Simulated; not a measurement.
CH3I on a (100) slab of InP (Fm-3m (No. 225)), 3 planes, outer planes InP (top) and InP (bottom), 1 a cell of 59.8 Å², relaxed and still whole (its atoms last):

```xyz
29
Lattice="7.7337 0.0000 0.0000 0.0000 7.7337 0.0000 0.0000 0.0000 25.5839" Properties=species:S:1:pos:R:3 pbc="T T T"
In    1.9334    1.9334    8.0000
In    1.9334    5.8003    8.0000
In    5.8003    1.9334    8.0000
In    5.8003    5.8003    8.0000
P     3.8669    3.8669    8.0000
P     3.8669    0.0000    8.0000
P     0.0000    3.8669    8.0000
P     0.0000    0.0000    8.0000
In    3.8677    3.8660   10.7594
In    3.8675    0.0050   10.7593
In   -0.0002    3.8650   10.7567
In    0.0032   -0.0020   10.7581
P     5.7949    5.8049   10.7089
P     5.8009    1.9302   10.7407
P     1.9385    5.8023   10.7321
P     1.9362    1.9310   10.7034
In    5.8049    5.7985   13.3966
In    5.8088    1.9313   13.4338
In    1.9396    5.7955   13.4139
In    1.9395    1.9321   13.4416
P     0.0126   -0.0377   13.5197
P    -0.0044    3.8408   13.5189
P     3.8826    0.0287   13.5438
P     3.8659    3.8965   13.5203
C     2.4485    0.0527   17.0950
I     1.6494    2.0265   16.7761
H     2.9510    0.0527   18.0654
H     1.6058   -0.6429   17.0699
H     3.1452   -0.1260   16.2677
```

These are results of an electronic-structure code, DFT PBE+D3(BJ), scalar-relativistic, plane waves, PAW, not measurements. Plane waves to 420 eV, a k mesh through Γ of 3×3×1 on the computed 29-atom cell and Gaussian smearing (0.10 eV); no spin polarisation. The cell repeats along c with a dipole correction in the vacuum.

It binds with 0.47 eV a molecule against the clean slab and the free molecule (no zero-point or thermal terms); its shortest contact is H–P 2.83 Å. Take first-order desorption with no barrier to adsorption, no reaction on the face and an assumed prefactor of 10^13 s⁻¹.

**Question.** How long does a molecule stay at 473 K?

**Answer.** τ = ν⁻¹·exp(E/k_BT) with k_BT = 0.0408 eV: E/k_BT = 11.5, so τ ≈ 1×10^-8 s. At about one hit a site a second (10⁻⁶ mbar) the coverage is near τ × 1 s⁻¹, so a layer needs roughly 1×10^2 mbar.

**Question.** Where does its peak lie in a desorption experiment heated at 2 K/s?

**Answer.** The peak obeys E/(k_B·T_p²) = (ν/β)·exp(−E/k_BT_p). Solving gives T_p ≈ 176 K (E/k_BT_p = 31.0). An error of 0.1 eV in E moves it by about 37 K, and larger molecules have larger prefactors, which lowers it.

**Question.** Is this physisorption or chemisorption?

**Answer.** The tightest contact, I–In 3.35 Å, is 1.19 times the sum of covalent radii, and deformation and lateral interaction add up to 0.00 eV; about 0.02 e cross the plane between them. It lies between the two: closer or more distorted than a van der Waals contact, longer than a covalent bond.

The clean reference is an ideal cut relaxed in this small cell. Real faces with dangling bonds reconstruct or are passivated, and a lower clean face would weaken the binding, shorten τ and lower T_p.

Spin polarisation was left out, and a magnetic state may lie lower.

The reference crystal is the rock-salt form of InP, which isn't its usual structure.

Wall times, where recorded: PBE+D3(BJ) cell relaxation (2 atoms), 4.3 s; PBE+D3(BJ) single point (3 runs, 5 to 29 atoms), 5.7 to 32 s each; PBE+D3(BJ) relaxation (4 runs, 5 to 29 atoms), 12 s to 18 min each. They ran on 4 threads of various Arm Neoverse and Intel Xeon processors. Launch command of the longest: `dft run input.yaml --threads 4 --pin off --max-ram 12288MiB --backend cpu --events-out ev --progress --plain --runs-dir out`. The times give a sense of scale, and aren't a controlled comparison. The hosts were shared, so the times are rough. The program was a development build.
